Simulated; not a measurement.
# GaAs (Imm2): notebook

The runs below take GaAs through single point, equation of state, with HSE06.

Everything below comes from runs of the program. Logs are shortened: lines on timing, memory, paths and dates and some standing lists are left out, and cuts for length are marked.

### 1 The crystal as given

It takes space group Imm2 (No. 44, orthorhombic). The conventional cell has a = 4.956 Å, b = 5.263 Å, c = 2.970 Å, α = 90.00°, β = 90.00°, γ = 90.00°. As (site symmetry mm2) has 4 Ga at 2.67 to 2.69 Å and 2 As at 2.97 Å as nearest neighbours. Around Ga (site symmetry mm2) lie 4 As at 2.67 to 2.69 Å and 2 Ga at 2.97 Å.

Measurements of this composition are mostly on another form, of space group No. 216.

### 2 Single point, HSE06, 18.20 Å³/atom (volume scaled by 0.94)

input reads:

```
crystal:
  lattice:
    - [-2.4274633567, 2.5779806807, 1.4545217806]
    - [2.4274633567, -2.5779806807, 1.4545217806]
    - [2.4274633567, 2.5779806807, -1.4545217806]
  atoms:
    - { symbol: As, position: [0.952416, 0.952416, 0.0] }
    - { symbol: Ga, position: [0.602063, 0.102063, 0.5] }
hamiltonian:
  xc: hse06
  pseudopotentials: { kind: paw }
kpoints:
  mp_grid: { grid: [6, 6, 6] }
scf:
  occupations: { method: fermi_dirac, width: 0.05 }
output:
  forces: true
  stress: true
  eigenvalues: true
```

Potentials or basis: built-in PAW.

The program printed:

```text
Warning: output.stress: scf.convergence.dr2_threshold = 1e-7 eV (the SCF's general default) is looser than the 2e-10 eV advised for a printed stress (1e-10 eV for each atom of the cell: 2). What an SCF threshold leaves in a stress goes as its square root, and in the free energy as the threshold itself, and one threshold admits the most on a small cell: of the crystals measured, under no hybrid functional and no lock of the moments, on runs that ended without the residual-converged pass, on stresses that held no estimate of that error, the worst erred by over 100 MPa in a component at 1e-7 eV an atom and by under 5 at 1e-10. Set scf.convergence.dr2_threshold to 2e-10 eV or tighter. The threshold is an SCF's pass mark: one that does not reach it within its budget of iterations ends unconverged, or closes short of it on a stop that the run arms, and scf.convergence.dr2_threshold's page says what that costs each kind of run
Warning: output.stress: scf.exx.energy_threshold = 1e-6 eV is looser than the 2e-8 eV advised for a stress under a hybrid functional (1e-8 eV for each atom of the cell: 2). Every SCF of the exchange loop can meet its threshold on dr2 while the loop round them stops early: no threshold on dr2 bounds what that leaves in the stress. Set scf.exx.energy_threshold to 2e-8 eV or tighter. The threshold is the loop's pass mark: a loop that does not reach it within its budget of cycles ends unconverged, and scf.exx.energy_threshold's page has the law
GPUs: using 1 of 1 available (devices: 1).
Engine: dft, x86_64-unknown-linux-gnu
Pseudopotentials: kind: paw
Pseudopotential: As, paw, valence charge 15, recommended cutoff 420 eV (normal), As.paw
Pseudopotential: Ga, paw, valence charge 13, recommended cutoff 420 eV (normal), Ga.paw
Functional definition: HSE06
  parameter a = 0.25
  parameter omega = 0.11/bohr
  exchange = pbe_x - a*pbe_x_sr(omega) + a*exact_x_sr(omega)
  correlation = pbe_c
device memory: the entry about to start is reckoned to put 0.8 GiB on a device that reports 57.3 GiB free (of which the cap on the GPU budget leaves the run 18.0 GiB)
GPU FFT provider: cuFFT
GPU libraries: cuBLAS 13.8.2, cuFFT 12.4.0, cuSOLVER 12.3.4
Crystal: 2 atoms, lattice volume = 36.409 Å³
Basis set: ecut = 420 eV, 709 PW (Γ), exchange–correlation on 54×54×54 points (8 copies of the dense FFT grid, shifted against one another)
Bands: 18, of which v1, the nominal top of the filled ones, is band 14 counted from 1 (13 counted from 0)
Symmetry: 4 space group operations
Space group: Imm2 (ITA 44), of the structure as read, at distance tolerance 3.3e-5 Å
k-points: 46 of 216 (time reversal used)
Non-local potential: As, projectors of the file, l = 0: 2, l = 1: 2, l = 2: 3, l = 3: 1
Non-local potential: Ga, projectors of the file, l = 0: 2, l = 1: 2, l = 2: 3, l = 3: 1
PAW form: soft (Blöchl's): semilocal exchange-correlation on the pseudo side does not see the compensation charge
PAW frozen core: As, regenerated for the run's functional, and the local potential with it (the file was generated under x = pbe(κ = 0.804, μ = 0.2195149727645171), c = pbe(β = 0.06672455060314922))
PAW frozen core: Ga, regenerated for the run's functional, and the local potential with it (the file was generated under x = pbe(κ = 0.804, μ = 0.2195149727645171), c = pbe(β = 0.06672455060314922))
PAW one-centre angular grid: As, 590 points (default); XC on 64 Gauss nodes
PAW one-centre angular grid: Ga, 590 points (default); XC on 64 Gauss nodes
Initial density: superposition of atomic densities (neutral atoms: chi_scale 0, normalization atom), corrected by the library's trained network
Initial wavefunctions: pseudopotential atomic-orbital guess
GPU buffer pool allocated for 19683 grid points (all kernels)
[... 47 lines left out ...]
SCF iter   3: F=—  HF=-8640.606796 eV  |F-HF|=—  |Δ(HF+E_count)|=   8.27e-8  Δρ=1.79e-5  dr2=2.17e-7  ethr=1.04e-9  ⟨swp⟩=2.3  Hψ=1495  notcnv=0
SCF iter   4: F=—  HF=-8640.606797 eV  |F-HF|=—  |Δ(HF+E_count)|=   5.99e-7  Δρ=1.25e-5  dr2=6.21e-8  ethr=2.48e-10  ⟨swp⟩=4.2  Hψ=2502  notcnv=0  defer=1
SCF iter   5: F=—  HF=-8640.606797 eV  |F-HF|=—  |Δ(HF+E_count)|=   1.48e-8  Δρ=3.09e-6  dr2=3.36e-9  ethr=1.62e-10  ⟨swp⟩=2.9  Hψ=1571  notcnv=0
SCF iter   6: F=—  HF=-8640.606797 eV  |F-HF|=—  |Δ(HF+E_count)|=   6.69e-9  Δρ=8.91e-7  dr2=3.39e-10  ethr=8.59e-12  ⟨swp⟩=4.2  Hψ=2244  notcnv=0  defer=1
SCF iter   7: F=-8640.606797 eV  HF=-8640.606797 eV  |F-HF|=9.09e-12  |Δ(HF+E_count)|=  1.62e-10  Δρ=2.04e-7  dr2=2.99e-11  ethr=1.00e-12  ⟨swp⟩=4.0  Hψ=1881  notcnv=0
SCF 3 converged in 7 iterations: F = -8640.606797 eV  dr2 = 2.99e-11
  Residual-converged pass: ⟨swp⟩=3.0  Hψ=1781  notcnv=0  max |occ|·‖R‖ = 2.6e-7 eV (tolerance 2.7e-7 eV)  dr2=3.15e-11  dr2_onsite=2.38e-12  max |Δocc| = 4.0e-14
hybrid outer 2: dexx = +6.811e-7 eV, tail = 2.81e-8 eV, Δε = 3.58e-3 eV (about 1.18e-4 eV left of the loop's levels), ΔF = 1.09e-3 eV/Å (tail 5.14e-4)
hybrid SCF converged: 2 outer / 14 inner (+8 warm-up), last move |dexx| = 6.81e-7 eV, tail = 2.81e-8 eV
Stability not checked: this state was not tested for a lower state beside it, because the functional holds exact exchange (a hybrid, or Hartree-Fock), whose exchange loop this test does not read (fock_operator; see scf.lower_state_search)
Free energy (F): -8640.606797 eV
Frozen-core exchange: fock
Harris-Foulkes:  -8640.606797 eV  (|F-HF|=9.09e-12)
Internal energy: -8640.602384 eV  (E = F + TS)
E sigma→0 (E₀):  -8640.604590 eV
Entropy (-TS):   -0.004413 eV (-2.207 meV/atom)
Fermi energy:    11.769691 eV
--- Per-component energies (eV) ---
  E_band       = -304.005368
  E_kinetic    = 217.064561
  E_local      = -3247.794821  (includes V_loc(G=0)·N_el)
  E_nonlocal   = -246.677099
  E_hartree    = 1684.098962
  E_xc         = -120.162444
  E_vxc        = -110.864849  (∫ρ·V_xc dr)
  E_exx        = -108.937105  (= α·E_x^exact, valence–valence)
  E_paw        = -3743.305569  (= ΣΔE_a)
  E_vpaw       = -66.057121  (= ΣTr[D̂ρ^β])
  E_aug_tail   = -0.000115  (compensation charges beyond the density's cutoff)
  E_ewald      = -3074.240757
  E_core_change = -0.647998  (= ΣΔE_core)
  E_smearing   = -0.004413  (= −TS)
  E_closure    = 0.000001  (closes the sum)
  Σ components = -8640.606797   (vs F -8640.606797, Δ=1.82e-12)
--- Forces (eV/Å), atoms counted from 1 ---
  atom   1  As     0.00000000    -0.00000000    -0.00514963
  atom   2  Ga    -0.00000000     0.00000000     0.00513166
  max |Σ_I F_I| component: 1.80e-5 eV/Å
--- Stress (GPa, compression-positive) ---
        4.529030       0.000000       0.000000
        0.000000       3.915287      -0.000000
        0.000000      -0.000000      -0.342288
  P = ⅓ Tr σ = 2.7007 GPa (27.007 kbar)
--- Band table (eV; the first three rows and the last of 46) ---
  k-point 0: bands = ["-28.1939", "-28.1503", "-28.1244", "-28.0873", "-28.0793", "-6.5505", "-6.3968", "-6.3925", "-6.3532", "-6.3210", "-4.0956", "8.5571", "8.6118", "8.9804", "15.6786", "16.8170", "20.3888", "21.5896"]
  k-point 1: bands = ["-28.1939", "-28.1502", "-28.1243", "-28.0875", "-28.0787", "-6.5458", "-6.4066", "-6.3861", "-6.3525", "-6.3192", "-3.7918", "5.4632", "9.1415", "11.2620", "16.5067", "17.1198", "18.4930", "20.1711"]
  k-point 2: bands = ["-28.1939", "-28.1499", "-28.1240", "-28.0879", "-28.0776", "-6.5388", "-6.4254", "-6.3735", "-6.3526", "-6.3145", "-2.9644", "2.6628", "10.0769", "13.0157", "15.2722", "16.5122", "17.4531", "21.1500"]
  k-point 45: bands = ["-28.1939", "-28.1492", "-28.1232", "-28.0893", "-28.0749", "-6.5807", "-6.5375", "-6.3412", "-6.3261", "-6.3073", "-0.7259", "4.5542", "4.7978", "4.8870", "14.9167", "18.4056", "24.0684", "24.5716"]
```

Wall time 31 s (1 × NVIDIA H100 80GB HBM3 with 2 threads of AMD EPYC 7R13 (Zen 3), shared host); peak memory 2.5 GiB.

Results:

```yaml
Free_energy: -8640.6068 eV
Pressure: 2.7 GPa
Largest_force: 0.005 eV/Å
Band_gap_on_the_k_mesh: none (metal or under the smearing width)
```

Caveat: the k mesh is coarse (spacing up to 0.42 Å⁻¹), so the values aren't converged, least of all with exact exchange; the PAW data sets come from PBE, with cores solved anew for the run's functional, which leaves a small shift of forces and pressure; the thresholds are loose for stress.

### 3 Single point, HSE06, 18.59 Å³/atom (volume scaled by 0.96)

input, as its differences from that of step 2:

```diff
@@ -2,5 +2,5 @@
   lattice:
-    - [-2.4274633567, 2.5779806807, 1.4545217806]
-    - [2.4274633567, -2.5779806807, 1.4545217806]
-    - [2.4274633567, 2.5779806807, -1.4545217806]
+    - [-2.4445587323, 2.5961360723, 1.4647652292]
+    - [2.4445587323, -2.5961360723, 1.4647652292]
+    - [2.4445587323, 2.5961360723, -1.4647652292]
   atoms:
```

Potentials or basis: built-in PAW.

Wall time 24 s (1 × NVIDIA H100 80GB HBM3 with 2 threads of AMD EPYC 7R13 (Zen 3), shared host); peak memory 2.7 GiB.

It converged, with:

```
Free energy            : -8640.6154 eV
Pressure               : 0.9 GPa
Largest force          : 0.013 eV/Å
Band gap on the k mesh : none (metal or under the smearing width)
```

Caveat: the k mesh is coarse (spacing up to 0.42 Å⁻¹), so the values aren't converged, least of all with exact exchange; the PAW data sets come from PBE, with cores solved anew for the run's functional, which leaves a small shift of forces and pressure; the thresholds are loose for stress.

### 4 Single point, HSE06, 18.98 Å³/atom (volume scaled by 0.98)

input, as its differences from that of step 3:

```diff
@@ -2,5 +2,5 @@
   lattice:
-    - [-2.4445587323, 2.5961360723, 1.4647652292]
-    - [2.4445587323, -2.5961360723, 1.4647652292]
-    - [2.4445587323, 2.5961360723, -1.4647652292]
+    - [-2.4614182908, 2.6140410249, 1.4748673776]
+    - [2.4614182908, -2.6140410249, 1.4748673776]
+    - [2.4614182908, 2.6140410249, -1.4748673776]
   atoms:
```

Run time: 37 s. Hardware: 1 × NVIDIA H100 80GB HBM3 with 2 threads of AMD EPYC 7R13 (Zen 3), shared host; peak memory 2.7 GiB.

The run converged. Its results:

* Free energy: -8640.6158 eV
* Pressure: -0.7 GPa
* Largest force: 0.021 eV/Å
* Band gap on the k mesh: none (metal or under the smearing width)

Caveat: the k mesh is coarse (spacing up to 0.41 Å⁻¹), so the values aren't converged, least of all with exact exchange; the PAW data sets come from PBE, with cores solved anew for the run's functional, which leaves a small shift of forces and pressure; the thresholds are loose for stress.

### 5 Single point, HSE06, 19.37 Å³/atom

input, as its differences from that of step 4:

```diff
@@ -2,5 +2,5 @@
   lattice:
-    - [-2.4614182908, 2.6140410249, 1.4748673776]
-    - [2.4614182908, -2.6140410249, 1.4748673776]
-    - [2.4614182908, 2.6140410249, -1.4748673776]
+    - [-2.47805, 2.631704, 1.484833]
+    - [2.47805, -2.631704, 1.484833]
+    - [2.47805, 2.631704, -1.484833]
   atoms:
```

It took 23 s on 1 × NVIDIA H100 80GB HBM3 with 2 threads of AMD EPYC 7R13 (Zen 3), shared host; peak memory 2.7 GiB.

The run converged. Its results:

- Free energy: -8640.6089 eV
- Pressure: -2.1 GPa
- Largest force: 0.027 eV/Å
- Band gap on the k mesh: none (metal or under the smearing width)

Caveat: the k mesh is coarse (spacing up to 0.41 Å⁻¹), so the values aren't converged, least of all with exact exchange; the PAW data sets come from PBE, with cores solved anew for the run's functional, which leaves a small shift of forces and pressure; the thresholds are loose for stress.

### 6 Single point, HSE06, 19.75 Å³/atom (volume scaled by 1.02)

input, as its differences from that of step 5:

```diff
@@ -2,5 +2,5 @@
   lattice:
-    - [-2.47805, 2.631704, 1.484833]
-    - [2.47805, -2.631704, 1.484833]
-    - [2.47805, 2.631704, -1.484833]
+    - [-2.4944614054, 2.6491330112, 1.4946666177]
+    - [2.4944614054, -2.6491330112, 1.4946666177]
+    - [2.4944614054, 2.6491330112, -1.4946666177]
   atoms:
```

Potentials or basis: built-in PAW.

Wall time 20 s (1 × NVIDIA H100 80GB HBM3 with 2 threads of AMD EPYC 7R13 (Zen 3), shared host); peak memory 2.7 GiB.

Results (log left out):

```yaml
Free_energy: -8640.5955 eV
Pressure: -3.4 GPa
Largest_force: 0.032 eV/Å
Band_gap_on_the_k_mesh: none (metal or under the smearing width)
```

Caveat: the k mesh is coarse (spacing up to 0.41 Å⁻¹), so the values aren't converged, least of all with exact exchange; the PAW data sets come from PBE, with cores solved anew for the run's functional, which leaves a small shift of forces and pressure; the thresholds are loose for stress.

### 7 Single point, HSE06, 20.14 Å³/atom (volume scaled by 1.04)

input, as its differences from that of step 6:

```diff
@@ -2,5 +2,5 @@
   lattice:
-    - [-2.4944614054, 2.6491330112, 1.4946666177]
-    - [2.4944614054, -2.6491330112, 1.4946666177]
-    - [2.4944614054, 2.6491330112, -1.4946666177]
+    - [-2.5106596606, 2.6663356557, 1.5043725171]
+    - [2.5106596606, -2.6663356557, 1.5043725171]
+    - [2.5106596606, 2.6663356557, -1.5043725171]
   atoms:
```

It took 28 s on 1 × NVIDIA H100 80GB HBM3 with 2 threads of AMD EPYC 7R13 (Zen 3), shared host; peak memory 2.8 GiB.

Results (log left out):

* Free energy: -8640.5766 eV
* Pressure: -4.5 GPa
* Largest force: 0.037 eV/Å
* Band gap on the k mesh: none (metal or under the smearing width)

Caveat: the k mesh is coarse (spacing up to 0.41 Å⁻¹), so the values aren't converged, least of all with exact exchange; the PAW data sets come from PBE, with cores solved anew for the run's functional, which leaves a small shift of forces and pressure; the thresholds are loose for stress.

### 8 Single point, HSE06, 20.53 Å³/atom (volume scaled by 1.06)

input, as its differences from that of step 7:

```diff
@@ -2,5 +2,5 @@
   lattice:
-    - [-2.5106596606, 2.6663356557, 1.5043725171]
-    - [2.5106596606, -2.6663356557, 1.5043725171]
-    - [2.5106596606, 2.6663356557, -1.5043725171]
+    - [-2.5266515546, 2.6833191432, 1.513954766]
+    - [2.5266515546, -2.6833191432, 1.513954766]
+    - [2.5266515546, 2.6833191432, -1.513954766]
   atoms:
```

Wall time 26 s (1 × NVIDIA H100 80GB HBM3 with 2 threads of AMD EPYC 7R13 (Zen 3), shared host); peak memory 2.8 GiB.

The run converged. Its results:

```
Free energy            : -8640.5526 eV
Pressure               : -5.4 GPa
Largest force          : 0.041 eV/Å
Band gap on the k mesh : none (metal or under the smearing width)
```

Caveat: the k mesh is coarse (spacing up to 0.40 Å⁻¹), so the values aren't converged, least of all with exact exchange; the PAW data sets come from PBE, with cores solved anew for the run's functional, which leaves a small shift of forces and pressure; the thresholds are loose for stress.

### 9 Equation of state, HSE06

Potentials or basis: built-in PAW.

This step only gathers the single runs of the series.

What came out:

| Quantity | Value |
| --- | --- |
| Equilibrium volume | 18.80 Å³/atom |
| Bulk modulus at fixed shape and positions | 77 GPa |
| Pressure derivative of the bulk modulus | 5.1 |

Energy against volume, from the lowest point:
```tsv
volume (Å³/atom)	energy (meV/atom)
18.205	4.48
18.592	0.17
18.979	0.00
19.367	3.45
19.754	10.11
20.141	19.57
20.529	31.55
```

Caveat: the k mesh is coarse (spacing up to 0.41 Å⁻¹), so the values aren't converged, least of all with exact exchange; the cell was scaled at fixed shape and fractional positions, which overstates the stiffness of a crystal with free parameters, most of all of layers and chains; the PAW data sets were made with another functional, which shifts forces and pressure a little.
